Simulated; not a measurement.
Debugging a charge-density difference against the sublattices of PtRh, space group R-3m (the DFT code, driven from Python).

`ptrh_drho.py`
```python
# -*- coding: utf-8 -*-
import dft as az
import numpy as np

VECTORS = np.array([
    [1.370261, 0.79112, 4.47624],
    [-1.370261, 0.79112, 4.47624],
    [0.0, -1.582241, 4.47624],
])
SITES = [
    ("Rh", [0.5, 0.5, 0.5]),
    ("Pt", [0.0, 0.0, 0.0]),
]


def on_lattice(cell):
    crystal = az.Crystal(lattice=az.Lattice.of(cell))
    for symbol, position in SITES:
        crystal = crystal.atom(symbol, position)
    return crystal


def main():
    def solve(crystal):
        return (
            crystal.calculation()
            .occupations("methfessel_paxton", width=0.1)
            .functional("PBEsol")
            .mixing("anderson", beta=1.5, ndim=1)
            .scf(max_iterations=85)
            .basis(460, grid_basis="typed")
            .kpoints(12, 12, 12)
            .density()
            .run(threads=1)
        )


    whole = solve(on_lattice(VECTORS))
    difference = whole.density().channels[0].density_e_per_ang3.copy()
    binding = whole.report["free_energy_ev"]
    for element in ["Rh", "Pt"]:
        part = az.Crystal(lattice=az.Lattice.of(VECTORS))
        for symbol, position in SITES:
            if symbol == element:
                part = part.atom(symbol, position)
        alone = solve(part)
        difference -= alone.density().channels[0].density_e_per_ang3
        binding -= alone.report["free_energy_ev"]
        print(f"{element} sublattice: {alone.report['n_electrons']:g} electrons, {alone.report['n_iterations']} iterations")

    voxel = abs(np.linalg.det(VECTORS)) / difference.size
    print(f"energy of the crystal less its unpolarised sublattices: {binding / len(SITES):.4f} eV/atom")
    print(f"net charge of the difference {difference.sum() * voxel:.5f} e, charge rearranged {0.5 * np.abs(difference).sum() * voxel:.3f} e")
    print(f"extremes {difference.min():.4f} and {difference.max():.4f} e/A^3")
    for (symbol, position) in SITES:
        index = tuple(int(round(p * n)) % n for p, n in zip(position, difference.shape))
        print(f"  change of the pseudo-density at the grid point nearest {symbol}: {difference[index]:+.4f} e/A^3")


if __name__ == "__main__":
    main()
```

Running `python ptrh_drho.py` prints:
```text
Traceback (most recent call last):
  File "ptrh_drho.py", line 61, in <module>
    main()
    ~~~~^^
  File "ptrh_drho.py", line 38, in main
    whole = solve(on_lattice(VECTORS))
  File "ptrh_drho.py", line 34, in solve
    .run(threads=1)
     ~~~^^^^^^^^^^^
  ...
dft.RefusalError: invalid value for `scf.mixing.beta`: must be finite and in (0, 1]; got 1.5
```
(Library frames cut from the traceback.)

Find the fault and give the corrected script.

The fault: the mixing step is too large. Mended:

```diff
--- before
+++ after
@@ -28,3 +28,2 @@
             .functional("PBEsol")
-            .mixing("anderson", beta=1.5, ndim=1)
             .scf(max_iterations=85)
```

With that change:

Running `python ptrh_drho.py` prints:
```text
Rh sublattice: 17 electrons, 6 iterations
Pt sublattice: 18 electrons, 6 iterations
energy of the crystal less its unpolarised sublattices: -1.8176 eV/atom
net charge of the difference 0.00000 e, charge rearranged 0.423 e
extremes -0.6459 and 0.3423 e/A^3
  change of the pseudo-density at the grid point nearest Rh: -0.0532 e/A^3
  change of the pseudo-density at the grid point nearest Pt: -0.0504 e/A^3
```

Reading the output:
- Spin is left out of this run.
- For a metal this k-point mesh is coarse: on a finer one energies can move by several to tens of meV an atom and pressures by half a GPa or more, differences at one mesh by less.
- Spin-orbit coupling, which matters for elements this heavy, is left out.
- The fields are valence quantities on the plane-wave grid; their values near the nuclei depend on the potentials.
- This cell is a computed structure, which may not be the phase found in nature.
- Charge moved counts every rearrangement, bonding and polarisation too, and is no transfer between atoms; the bare sublattices are artificial references. Values near the nuclei depend on the potentials.
- Wall time of the script: 13 s on 1 thread of Arm Neoverse V2, with other jobs on the host, peak memory 0.46 GiB.
